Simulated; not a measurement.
# Bi2O3 (P-3m1): notebook

The runs below take Bi2O3 through single point, equation of state, with LDA.

Program: an electronic-structure code. These are calculated values, not measurements. Logs are shortened: lines on timing, memory, paths and dates and some standing lists are left out, and cuts for length are marked.

## (1) Starting point

It takes space group P-3m1 (No. 164, trigonal). The conventional cell has a = 3.854 Å, b = 3.854 Å, c = 5.927 Å, α = 90.00°, β = 90.00°, γ = 120.00°. Bi (site symmetry 3m) is surrounded by 4 O at 2.30 to 2.34 Å. O (site symmetry -3m) has 6 Bi at 2.65 Å as nearest neighbours. Around O (site symmetry 3m) lie 4 Bi at 2.30 to 2.34 Å.

Measurements of this composition are mostly on another form, of space group No. 14.

## (2) Single point, LDA, 14.33 Å³/atom (volume scaled by 0.94)

File input.yaml:

```yaml
crystal:
  lattice:
    - [3.7748577642, 0.0, 0.0]
    - [-1.8874288821, 3.2691227195, 0.0]
    - [0.0, 0.0, 5.8062614238]
  atoms:
    - { symbol: Bi, position: [0.3333333333, 0.6666666667, 0.24351765] }
    - { symbol: Bi, position: [0.6666666667, 0.3333333333, 0.75648235] }
    - { symbol: O, position: [0.0, 0.0, 0.0] }
    - { symbol: O, position: [0.3333333333, 0.6666666667, 0.63151871] }
    - { symbol: O, position: [0.6666666667, 0.3333333333, 0.36848129] }
kpoints:
  mp_grid: { grid: [8, 8, 5] }
scf:
  occupations: { method: fermi_dirac, width: 0.05 }
hamiltonian:
  xc: lda
  pseudopotentials: { kind: all_electron, lapw: { basis_error: 0.002 } }
output:
  forces: true
  stress: true
  eigenvalues: true
```

Potentials or basis: all-electron LAPW, scalar-relativistic.

On the command line:

```sh
> dft run input.yaml --threads 4 --pin off --max-ram 12288MiB --backend cpu --events-out ev --progress --plain --runs-dir out
```

What it wrote:

```text
Warning: RAYON_NUM_THREADS=4 ignored (pool sized by the plan → 4); use --threads N
LAPW: plane waves up to 9.115 Å⁻¹, error target 2.0e-3 eV per atom; small_component_spin mean_spin; O in spheres of 0.987 Å, 8 of its electrons in bands, Dirac shells []; Bi in spheres of 1.266 Å, 47 of its electrons in bands, Dirac shells [] (how accurate: hamiltonian.pseudopotentials.lapw.basis_error, Limitations)
Engine: dft, aarch64-unknown-linux-gnu
Pseudopotentials: kind: all_electron
Pseudopotential: Bi, LAPW, valence charge 47, lapw/all_electron/scalar/gaussian/Bi, Koelling and Harmon's equation, gaussian nucleus
Pseudopotential: O, LAPW, valence charge 8, lapw/all_electron/scalar/gaussian/O, Koelling and Harmon's equation, gaussian nucleus
Functional definition: SPW92
  exchange = slater_x
  correlation = pw_c
Crystal: 5 atoms, lattice volume = 71.652 Å³
Basis set: ecut = 316.52271299828516 eV, 929 PW (Γ), exchange–correlation at level 2
Bands: 71, of which v1, the nominal top of the filled ones, is band 59 counted from 1 (58 counted from 0)
Symmetry: 12 space group operations
Space group: P-3m1 (ITA 164), of the structure as read, at distance tolerance 4.2e-5 Å
k-points: 40 of 320
Non-local potential: Bi, projectors of the file, none
Non-local potential: O, projectors of the file, none
Initial density: superposition of atomic densities (chi_scale 0.1, normalization cell, long waves kept (reshape's long-wave potential 0.16 eV rms))
Initial wavefunctions: plane waves of lowest kinetic energy (no species holds an atomic orbital)
Functional: x = slater, c = lda
iter 1 solved again at ethr=9.72e-3 eV; its pass at ethr=1.00e-1 eV (dr2=1.15e1 eV) is discarded
SCF iter   1: F=—  HF=-1176903.881696 eV  |F-HF|=—  |Δ(HF+E_count)|=         —  Δρ=1.09e-1  dr2=1.15e1  ethr=9.72e-3  ⟨swp⟩=2.0  Hψ=16774  notcnv=0
[... 18 lines left out ...]
E sigma→0 (E₀):  -1176898.048851 eV
Entropy (-TS):   -0.000000 eV (-0.000 meV/atom)
Fermi energy:    16.423410 eV
--- Per-component energies (eV) ---
  E_band       = -16140.071843
  E_kinetic    = 1361051.942270
  E_xc         = -21647.521554
  E_electrostatic = -2516302.469567  (all electrons and nuclei)
  E_smearing   = -0.000000  (= −TS)
  E_closure    = 0.000000  (closes the sum)
  E_atoms      = -1176865.804748  (free atoms, spherical and without spin; not in F)
  Σ components = -1176898.048851   (vs F -1176898.048851, Δ=0.00e0)
  Basis errors (estimates in eV, not in F): energy 8.4e-4 per atom: plane waves 7.8e-4 (4.5e-4 summed), levels above the bands 2.7e-116, relativity 1.2e-8, radial functions 6.1e-5, core shells 5.7e-8; eigenvalues (radial functions only) 5.9e-5; not estimated: angular momenta, meshes, grids; target (lapw.basis_error) 2.0e-3; muffin-tin radii O 0.987 Å, Bi 1.266 Å
--- Forces (eV/Å), atoms counted from 1 ---
  atom   1  Bi    -0.00000000     0.00000000    -0.48371243
  atom   2  Bi     0.00000000    -0.00000000     0.48371243
  atom   3  O     -0.00000000    -0.00000000     0.00000000
  atom   4  O      0.00000000    -0.00000000     0.00371379
  atom   5  O      0.00000000     0.00000000    -0.00371379
  max |Σ_I F_I| component: 4.34e-19 eV/Å
--- Stress (GPa, compression-positive) ---
        5.475242       0.000000      -0.000000
       -0.000000       5.475242       0.000000
       -0.000000       0.000000       4.978302
  P = ⅓ Tr σ = 5.3096 GPa (53.096 kbar)
--- Band table (eV; the first three rows and the last of 40) ---
  k-point 0: bands = ["-485.8274", "-485.8274", "-485.2387", "-408.6279", "-408.6279", "-408.6279", "-408.6279", "-408.6156", "-408.6156", "-408.6156", "-408.6156", "-408.6107", "-408.6107", "-137.1053", "-137.1053", "-132.3348", "-132.3348", "-132.3338", "-132.3338", "-132.3265", "-132.3265", "-132.3265", "-132.3265", "-132.3195", "-132.3195", "-132.3195", "-132.3195", "-132.3163", "-132.3163", "-75.2432", "-75.2432", "-75.2430", "-75.2430", "-75.2313", "-75.2304", "-6.9403", "-6.7518", "-6.7329", "-6.7329", "-6.7256", "-6.7256", "-6.7032", "-6.7032", "-6.6155", "-6.6155", "-3.9823", "-1.4674", "-1.0456", "5.6221", "7.9018", "10.7809", "11.3253", "11.3253", "12.7719", "12.7719", "13.2756", "13.2756", "13.3958", "15.3546", "17.9656", "20.0220", "20.0220", "20.4051", "20.4051", "21.4669", "24.9065", "26.5170", "26.5170", "26.6139", "29.1697", "29.2387"]
  k-point 1: bands = ["-485.8274", "-485.8274", "-485.2387", "-408.6279", "-408.6279", "-408.6279", "-408.6279", "-408.6156", "-408.6156", "-408.6156", "-408.6156", "-408.6107", "-408.6107", "-137.1053", "-137.1053", "-132.3348", "-132.3348", "-132.3338", "-132.3338", "-132.3265", "-132.3265", "-132.3265", "-132.3265", "-132.3195", "-132.3195", "-132.3195", "-132.3195", "-132.3163", "-132.3163", "-75.2432", "-75.2432", "-75.2430", "-75.2430", "-75.2312", "-75.2304", "-6.9326", "-6.7541", "-6.7453", "-6.7453", "-6.7260", "-6.7260", "-6.6864", "-6.6864", "-6.6195", "-6.6195", "-3.9256", "-1.7587", "-0.8596", "5.7539", "7.8397", "10.8477", "11.3426", "11.3426", "12.7549", "12.7549", "13.2954", "13.2954", "13.5535", "15.3185", "17.5924", "19.3253", "19.3253", "21.0043", "21.1959", "21.1959", "25.3432", "26.5756", "26.5756", "26.9047", "28.2906", "30.2873"]
  k-point 2: bands = ["-485.8274", "-485.8274", "-485.2387", "-408.6279", "-408.6279", "-408.6279", "-408.6279", "-408.6156", "-408.6156", "-408.6156", "-408.6156", "-408.6107", "-408.6107", "-137.1053", "-137.1053", "-132.3348", "-132.3348", "-132.3338", "-132.3338", "-132.3265", "-132.3265", "-132.3265", "-132.3265", "-132.3195", "-132.3195", "-132.3195", "-132.3195", "-132.3163", "-132.3163", "-75.2431", "-75.2431", "-75.2430", "-75.2430", "-75.2310", "-75.2306", "-6.9194", "-6.7589", "-6.7529", "-6.7529", "-6.7335", "-6.7335", "-6.6578", "-6.6578", "-6.6330", "-6.6330", "-3.8168", "-2.0954", "-0.7092", "5.9876", "7.7076", "11.0004", "11.3715", "11.3715", "12.7261", "12.7261", "13.3290", "13.3290", "13.9170", "15.0305", "17.1050", "18.8215", "18.8215", "20.5265", "21.8665", "21.8665", "25.4943", "26.6748", "26.6748", "27.3384", "27.7518", "29.9941"]
  k-point 39: bands = ["-485.8274", "-485.8274", "-485.2387", "-408.6279", "-408.6279", "-408.6279", "-408.6279", "-408.6156", "-408.6156", "-408.6156", "-408.6156", "-408.6107", "-408.6107", "-137.1053", "-137.1053", "-132.3348", "-132.3348", "-132.3338", "-132.3338", "-132.3265", "-132.3265", "-132.3265", "-132.3265", "-132.3195", "-132.3195", "-132.3195", "-132.3195", "-132.3163", "-132.3163", "-75.2434", "-75.2434", "-75.2433", "-75.2432", "-75.2308", "-75.2308", "-6.9629", "-6.9380", "-6.7479", "-6.7265", "-6.7074", "-6.6808", "-6.6720", "-6.6569", "-6.6337", "-6.6279", "-2.1138", "-1.7643", "-0.6295", "4.6527", "5.2056", "9.0680", "11.0302", "11.3504", "11.8839", "12.2966", "12.7128", "13.7183", "14.6986", "15.2027", "18.8510", "19.8944", "20.0873", "20.9227", "21.5046", "21.7444", "24.6741", "26.4188", "27.2496", "27.5980", "30.2423", "30.5424"]
```

Run time: 17 s. Hardware: 4 threads of Arm Neoverse V1, shared host; peak memory 0.66 GiB.

What came out:

```yaml
Free_energy: -1176898.0489 eV
Pressure: 5.3 GPa
Largest_force: 0.484 eV/Å
Band_gap_on_the_k_mesh: 1.29 eV, indirect (least direct gap 1.75 eV)
```

Caveat: spin-orbit coupling is left out, which as a rule narrows the gap of such compounds by several tenths of an eV; an odd mesh through Γ misses points on the zone boundary, where band edges often lie.

## (3) Single point, LDA, 14.64 Å³/atom (volume scaled by 0.96)

input.yaml, as its differences from that of step 2:

```diff
@@ -2,5 +2,5 @@
   lattice:
-    - [3.7748577642, 0.0, 0.0]
-    - [-1.8874288821, 3.2691227195, 0.0]
-    - [0.0, 0.0, 5.8062614238]
+    - [3.8014421455, 0.0, 0.0]
+    - [-1.9007210727, 3.292145469, 0.0]
+    - [0.0, 0.0, 5.8471519359]
   atoms:
```

Potentials or basis: all-electron LAPW, scalar-relativistic.

On the command line:

```sh
> dft run input.yaml --threads 4 --pin off --max-ram 12288MiB --backend cpu --events-out ev --progress --plain --runs-dir out
```

Wall time 17 s (4 threads of Arm Neoverse V1, shared host); peak memory 0.66 GiB.

Results (log left out):

| Item | Value |
| --- | --- |
| Free energy | -1176898.0821 eV |
| Pressure | 1.8 GPa |
| Largest force | 0.286 eV/Å |
| Band gap on the k mesh | 1.28 eV, indirect (least direct gap 1.74 eV) |

Caveat: spin-orbit coupling is left out, which as a rule narrows the gap of such compounds by several tenths of an eV; an odd mesh through Γ misses points on the zone boundary, where band edges often lie.

## (4) Single point, LDA, 14.94 Å³/atom (volume scaled by 0.98)

input.yaml, as its differences from that of step 3:

```diff
@@ -2,5 +2,5 @@
   lattice:
-    - [3.8014421455, 0.0, 0.0]
-    - [-1.9007210727, 3.292145469, 0.0]
-    - [0.0, 0.0, 5.8471519359]
+    - [3.8276598163, 0.0, 0.0]
+    - [-1.9138299082, 3.314850638, 0.0]
+    - [0.0, 0.0, 5.887478396]
   atoms:
```

On the command line:

```sh
> dft run input.yaml --threads 4 --pin off --max-ram 12288MiB --backend cpu --events-out ev --progress --plain --runs-dir out
```

It took 17 s on 4 threads of Arm Neoverse V1, shared host; peak memory 0.66 GiB.

Results (log left out):

| Property | Result |
| --- | --- |
| Free energy | -1176898.0834 eV |
| Pressure | -1.4 GPa |
| Largest force | 0.103 eV/Å |
| Band gap on the k mesh | 1.27 eV, indirect (least direct gap 1.72 eV) |

Caveat: spin-orbit coupling is left out, which as a rule narrows the gap of such compounds by several tenths of an eV; an odd mesh through Γ misses points on the zone boundary, where band edges often lie.

## (5) Single point, LDA, 15.25 Å³/atom

input.yaml, as its differences from that of step 4:

```diff
@@ -2,5 +2,5 @@
   lattice:
-    - [3.8276598163, 0.0, 0.0]
-    - [-1.9138299082, 3.314850638, 0.0]
-    - [0.0, 0.0, 5.887478396]
+    - [3.8535231672, 0.0, 0.0]
+    - [-1.9267615836, 3.3372489569, 0.0]
+    - [0.0, 0.0, 5.9272598622]
   atoms:
```

On the command line:

```sh
> dft run input.yaml --threads 4 --pin off --max-ram 12288MiB --backend cpu --events-out ev --progress --plain --runs-dir out
```

It took 17 s on 4 threads of Arm Neoverse V1, shared host; peak memory 0.66 GiB.

The run converged. Its results:

```yaml
Free_energy: -1176898.0561 eV
Pressure: -4.3 GPa
Largest_force: 0.067 eV/Å
Band_gap_on_the_k_mesh: 1.26 eV, indirect (least direct gap 1.71 eV)
```

Caveat: spin-orbit coupling is left out, which as a rule narrows the gap of such compounds by several tenths of an eV; an odd mesh through Γ misses points on the zone boundary, where band edges often lie.

## (6) Single point, LDA, 15.55 Å³/atom (volume scaled by 1.02)

input.yaml, as its differences from that of step 5:

```diff
@@ -2,5 +2,5 @@
   lattice:
-    - [3.8535231672, 0.0, 0.0]
-    - [-1.9267615836, 3.3372489569, 0.0]
-    - [0.0, 0.0, 5.9272598622]
+    - [3.8790439319, 0.0, 0.0]
+    - [-1.939521966, 3.3593505875, 0.0]
+    - [0.0, 0.0, 5.9665143828]
   atoms:
```

Potentials or basis: all-electron LAPW, scalar-relativistic.

On the command line:

```sh
> dft run input.yaml --threads 4 --pin off --max-ram 12288MiB --backend cpu --events-out ev --progress --plain --runs-dir out
```

It took 17 s on 4 threads of Arm Neoverse V1, shared host; peak memory 0.66 GiB.

Results (log left out):

```yaml
Free_energy: -1176898.0033 eV
Pressure: -6.8 GPa
Largest_force: 0.223 eV/Å
Band_gap_on_the_k_mesh: 1.25 eV, indirect (least direct gap 1.70 eV)
```

Caveat: spin-orbit coupling is left out, which as a rule narrows the gap of such compounds by several tenths of an eV; an odd mesh through Γ misses points on the zone boundary, where band edges often lie.

## (7) Single point, LDA, 15.85 Å³/atom (volume scaled by 1.04)

input.yaml, as its differences from that of step 6:

```diff
@@ -2,5 +2,5 @@
   lattice:
-    - [3.8790439319, 0.0, 0.0]
-    - [-1.939521966, 3.3593505875, 0.0]
-    - [0.0, 0.0, 5.9665143828]
+    - [3.9042332347, 0.0, 0.0]
+    - [-1.9521166173, 3.3811651636, 0.0]
+    - [0.0, 0.0, 6.0052590683]
   atoms:
```

On the command line:

```sh
> dft run input.yaml --threads 4 --pin off --max-ram 12288MiB --backend cpu --events-out ev --progress --plain --runs-dir out
```

Run time: 17 s. Hardware: 4 threads of Arm Neoverse V1, shared host; peak memory 0.65 GiB.

The run converged. Its results:

```
Free energy            : -1176897.9278 eV
Pressure               : -9.0 GPa
Largest force          : 0.368 eV/Å
Band gap on the k mesh : 1.24 eV, indirect (least direct gap 1.68 eV)
```

Caveat: spin-orbit coupling is left out, which as a rule narrows the gap of such compounds by several tenths of an eV; an odd mesh through Γ misses points on the zone boundary, where band edges often lie.

## (8) Single point, LDA, 16.16 Å³/atom (volume scaled by 1.06)

input.yaml, as its differences from that of step 7:

```diff
@@ -2,5 +2,5 @@
   lattice:
-    - [3.9042332347, 0.0, 0.0]
-    - [-1.9521166173, 3.3811651636, 0.0]
-    - [0.0, 0.0, 6.0052590683]
+    - [3.9291016328, 0.0, 0.0]
+    - [-1.9645508164, 3.4027018281, 0.0]
+    - [0.0, 0.0, 6.0435101573]
   atoms:
```

On the command line:

```sh
> dft run input.yaml --threads 4 --pin off --max-ram 12288MiB --backend cpu --events-out ev --progress --plain --runs-dir out
```

Run time: 16 s. Hardware: 4 threads of Arm Neoverse V1, shared host; peak memory 0.64 GiB.

It converged, with:

```yaml
Free_energy: -1176897.8319 eV
Pressure: -11.1 GPa
Largest_force: 0.502 eV/Å
Band_gap_on_the_k_mesh: 1.22 eV, indirect (least direct gap 1.66 eV)
```

Caveat: spin-orbit coupling is left out, which as a rule narrows the gap of such compounds by several tenths of an eV; an odd mesh through Γ misses points on the zone boundary, where band edges often lie.

## (9) Equation of state, LDA

Potentials or basis: all-electron LAPW, scalar-relativistic.

No new run: the results of the series are fitted here.

What came out:

```
Equilibrium volume                        : 14.80 Å³/atom
Bulk modulus at fixed shape and positions : 153 GPa
Pressure derivative of the bulk modulus   : 4.5
```

Energy against volume, from the lowest point:
| volume (Å³/atom) | energy (meV/atom) |
| --- | --- |
| 14.330 | 6.90 |
| 14.635 | 0.26 |
| 14.940 | 0.00 |
| 15.245 | 5.46 |
| 15.550 | 16.01 |
| 15.855 | 31.12 |
| 16.160 | 50.28 |

Caveat: the cell was scaled at fixed shape and fractional positions, which overstates the stiffness of a crystal with free parameters, most of all of layers and chains; spin-orbit coupling is left out, which moves the levels of the heavy elements.
